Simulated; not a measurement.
The system is GdZn.

```
Gd Zn
1.0
     3.61800    0.00000    0.00000
     0.00000    3.61800    0.00000
     0.00000    0.00000    3.61800
Gd Zn
1 1
Direct
  0.00000 0.00000 0.00000
  0.50000 0.50000 0.50000
```

Base run:

- Program: an electronic-structure code
- Functional: PBEsol
- Potentials or basis: built-in PAW
- Cutoff: 420 eV (not typed: the program's choice for these potentials)
- k mesh: 6 × 6 × 6
- Occupations: fermi-dirac, width 0.05 eV
- Spin: collinear spin, ferromagnetic start
- Starting moments: [1.8, 0.0] μB
- Fixed moment: 1.8 μB

Its results: pressure 0.4 GPa; site moments Gd +3.37; Zn -0.49 μB.

After a change of settings the same cell gave: pressure 20.8 GPa; site moments Gd +8.55; Zn +2.94 μB. Which change was it?
A. fixed moment from 1.8 μB to 7 μB; moments at the start from [1.8, 0.0] to [7.0, 0.0]
B. fixed moment from 1.8 μB to 5.2 μB; moments at the start from [1.8, 0.0] to [5.2, 0.0]
C. fixed moment from 1.8 μB to 3.5 μB; moments at the start from [1.8, 0.0] to [3.5, 0.0]
D. fixed moment from 1.8 μB to 14 μB; moments at the start from [1.8, 0.0] to [14.0, 0.0]

D.

Caveats: the total moment is fixed, so each spin has its own Fermi level; the PAW data sets come from PBE, with cores solved anew for the run's functional, which leaves a small shift of forces and pressure; the thresholds are loose for stress.

Run times: 7 timed runs behind this (PBEsol single point; inputs of 2 atoms) took 2.4 to 6.2 s of wall time each (median 2.8 s), on 2 threads of Arm Neoverse V1. Launch command: `dft run input.yaml --threads 2 --pin off --max-ram 5632MiB --backend cpu --events-out ev --progress --plain --runs-dir out`. The hosts were shared with other jobs. The program was a development build.
